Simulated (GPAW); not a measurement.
Crystal: YSb.

```
CELL_PARAMETERS angstrom
0.00000 3.09500 3.09500
3.09500 0.00000 3.09500
3.09500 3.09500 0.00000
ATOMIC_POSITIONS crystal
Sb 0.00000 0.00000 0.00000
Y 0.50000 0.50000 0.50000
```

Program: GPAW 26.7.0. Alike in all runs: task single point; no spin polarisation; cell as given; k mesh 6 × 6 × 6; cutoff (eV) 450; smearing fermi-dirac 0.05 eV.

**Question.** Order these runs on this cell by their pressure, lowest first.
A. level PBEsol; potentials or basis PAW data sets generated in the run's folder for this functional, pw
B. level LDA; potentials or basis the program's PAW data sets (release 1.2.1) made for this functional, pw
C. level PBE; potentials or basis GPAW PAW data sets (gpaw-data 1.2.1), pw

**Answer.** B (-5.0 GPa), A (-3.2 GPa), C (-0.6 GPa).

Caveats: the cutoff is short for stress and forces, so pressures can be off by a GPa or more.

Run times: 3 timed runs behind this (inputs of 2 atoms) took 10 to 17 s of wall time each, on one thread of various Arm Neoverse and Intel Xeon processors. The hosts were shared with other jobs.
